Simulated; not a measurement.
TiRh: the effect of functional

The system is TiRh.

```
Rh Ti
1.0
     3.00779    0.00000    0.00000
     0.00000    3.00779    0.00000
     0.00000    0.00000    3.37219
Rh Ti
1 1
Cartesian
  0.0000 0.0000 0.0000
  1.5039 1.5039 1.6861
```

The cell isn't the ideal one: volume scaled by 1.02.

Alike in all runs:

| Item | Value |
| --- | --- |
| Program | unnamed code |
| Task | single point |
| Potentials or basis | built-in PAW |
| k mesh | 9 × 9 × 8 |
| Occupations | fermi-dirac, width 0.05 eV |
| Spin | no spin polarisation |

Q: One run gave: pressure -10.1 GPa. Which functional did it use?
A. PBEsol
B. r2SCAN
C. LDA

A: A.

| functional | cutoff | pressure (GPa) |
| --- | --- | --- |
| LDA | 420 eV (not typed: the program's choice for these potentials) | -15.1 |
| PBEsol | 420 eV (not typed: the program's choice for these potentials) | -10.1 |
| r2SCAN | 500 eV (not typed: the program's choice for these potentials) | -6.7 |

Caveats: the PAW data sets come from PBE, with cores solved anew for the run's functional, which leaves a small shift of forces and pressure.

Wall-clock times with 2 atoms in the input: PBEsol single point, 5.7 s; LDA single point, 6.3 s; r2SCAN single point, 12 s. They ran on 2 threads of Intel Xeon at 2.5 GHz (Skylake/Cascade Lake). The times give a sense of scale, and aren't a controlled comparison. The hosts were shared with other jobs. The program was a development build.
